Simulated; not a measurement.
# Energy ranking of Sc₂In structures

Method: DFT PBE, scalar-relativistic, plane waves, PAW. All cells share a 420 eV cutoff and Γ-centred k meshes spaced at most 0.3 Å⁻¹ (0.19 for metals, 2π included).

These are static lattice energies at zero pressure. Only the structures computed here compete, so a lower one can exist. The k mesh leaves about 4 meV/atom of noise in metals. No run is spin-polarised.

```tsv
#	started from	space group	atoms	V (Å³/atom)	ΔE (meV/atom)	gap on mesh (eV)
1	database cell	P6_3/mmc (No. 194)	6	23.3	0	0.00
2	sites of a reported ThCu2 cell	P6/mmm (No. 191)	3	22.6	257	0.00
3	fluorite type	Fm-3m (No. 225)	3	27.4	330	0.00
4	rutile type	P4_2/mnm (No. 136)	6	30.9	667	0.00
```

The lowest structure: Space group P6_3/mmc (No. 194), hexagonal, a = 5.059 Å, c = 6.294 Å. Sc on Wyckoff site a (2 atoms of the primitive cell) has 8 Sc at 3.15–3.32 Å and 6 In at 3.32 Å; Sc on Wyckoff site d (2 atoms of the primitive cell) is coordinated by 3 In at 2.92 Å, 2 In at 3.15 Å and 6 Sc at 3.32 Å; around In lie 3 Sc at 2.92 Å and 8 Sc at 3.15–3.32 Å. Its energy against the elements is -0.38 eV/atom. Energies over the elements count from the lowest elemental structures computed at the same level, with no empirical corrections.

```
Sc In
1.0
     5.05903    0.00000    0.00000
    -2.52951    4.38125    0.00000
     0.00000    0.00000    6.29384
Sc In
4 2
Direct
  0.00000 0.00000 0.00000
  0.00000 0.00000 0.50000
  0.33333 0.66667 0.75000
  0.66667 0.33333 0.25000
  0.33333 0.66667 0.25000
  0.66667 0.33333 0.75000
```

The second: Space group P6/mmm (No. 191), hexagonal, a = 5.045 Å, c = 3.074 Å. Sc is coordinated by 5 Sc at 2.91–3.07 Å and 6 In at 3.29 Å; In is coordinated by 2 In at 3.07 Å and 12 Sc at 3.29 Å.

Cost: 8 of the runs behind this needed 8.8 s to 2.3 min of wall time each (median 41 s), on 1 to 4 threads of AMD EPYC 7R43 (Zen 3) or Intel Xeon Platinum 8259CL (Skylake/Cascade Lake), where recorded. Launch command of the longest: `dft run input.yaml --threads 1 --pin off --max-ram 2560MiB --backend cpu --events-out ev --progress --plain --runs-dir out`. Some hosts were shared, so the times are rough. The program was a development build.
